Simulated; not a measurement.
# SrAlGeH under strains and displacements

Computed with DFT PBEsol, scalar-relativistic, plane waves, PAW.

Settings: cutoff 420 eV, Γ-centred mesh 9×9×8 on the computed 4-atom cell, Gaussian smearing of 0.05 eV; no spin polarisation.

Reference cell:

```
Sr Al Ge H
1.0
     4.26579    0.00000    0.00000
    -2.13290    3.69428    0.00000
     0.00000    0.00000    4.96727
Sr Al Ge H
1 1 1 1
Direct
  0.33333 0.66667 0.00460
  0.00000 0.00000 0.45805
  0.66667 0.33333 0.56130
  0.00000 0.00000 0.10525
```

Each variant moves atoms of this cell by the vectors given, if any (Å), and then applies a symmetric strain (tensor components, Cartesian axes). The reference cell isn't relaxed at this level. Energies are per atom at zero smearing, counted from the lowest variant. Pressure is positive in compression.

1. strain (xx yy zz yz xz xy, %) 2.84 0.53 3.07 -0.80 1.39 -2.00; moves: Sr1 (-0.009, 0.005, -0.006); Al2 (0.037, -0.021, -0.005); Ge3 (0.001, -0.001, 0.020); H4 (-0.029, 0.017, -0.008)
2. strain (xx yy zz yz xz xy, %) -4.78 4.94 -3.35 0.78 0.00 0.00; moves: Sr1 (0.000, 0.069, 0.022); Al2 (0.000, -0.077, -0.101); Ge3 (0.000, 0.077, 0.089); H4 (0.000, -0.069, -0.010)
3. no strain; moves: Ge3 (0.078, 0.018, -0.042)
4. strain (xx yy zz yz xz xy, %) 5.27 5.27 3.77 0.00 0.00 0.00; moves: Sr1 (0.000, 0.000, -0.201); Al2 (0.000, 0.000, -0.088); Ge3 (0.000, 0.000, 0.133); H4 (0.000, 0.000, 0.156)
5. strain (xx yy zz yz xz xy, %) 2.17 2.17 5.17 0.00 0.00 0.00; moves: Sr1 (0.000, 0.000, 0.017); Al2 (0.000, 0.000, 0.026); Ge3 (0.000, 0.000, -0.051); H4 (0.000, 0.000, 0.007)
6. strain (xx yy zz yz xz xy, %) -2.85 -2.85 0.15 0.00 0.00 0.00; moves: Sr1 (0.000, 0.000, -0.094); Al2 (0.000, 0.000, 0.402); Ge3 (0.000, 0.000, -0.281); H4 (0.000, 0.000, -0.026)
7. strain (xx yy zz yz xz xy, %) -0.02 -0.02 5.98 0.00 0.00 0.00; moves: Sr1 (0.000, 0.000, -0.060); Al2 (0.000, 0.000, 0.036); Ge3 (0.000, 0.000, 0.218); H4 (0.000, 0.000, -0.194)
8. strain (xx yy zz yz xz xy, %) -0.48 -2.21 -0.95 -0.01 0.00 0.00; moves: Sr1 (0.000, -0.093, 0.151); Al2 (0.000, -0.219, -0.265); Ge3 (0.000, 0.008, 0.025); H4 (0.000, 0.303, 0.088)
9. strain (xx yy zz yz xz xy, %) 2.08 2.08 3.58 0.00 0.00 0.00; moves: Sr1 (0.000, 0.000, 0.426); Al2 (0.000, 0.000, -0.107); Ge3 (0.000, 0.000, -0.102); H4 (0.000, 0.000, -0.217)

```csv
result,ΔE (meV/atom),P (GPa),largest force (eV/Å),gap on mesh (eV)
A,69.8,0.66,1.93,0
B,40.9,-5.46,0.33,0.69
C,27.2,-4.44,0.36,0.54
D,257.4,5.01,4.14,0.47
E,127.3,-5.25,1.80,0.65
F,111.6,2.09,1.04,0
G,82.8,-3.88,0.91,0.54
H,0.0,-1.73,0.68,0.62
I,145.0,-3.23,1.57,0.76
```

Which variant gave which result?

A is 2, B is 5, C is 1, D is 8, E is 4, F is 6, G is 7, H is 3, I is 9.

An odd mesh misses points on the zone edge, so a gap read on it can be too wide.

Run times: 9 timed runs behind this (PBEsol single point; inputs of 4 atoms) took 8.2 to 37 s of wall time each (median 13 s), on one thread (processor not recorded). The program was a development build.
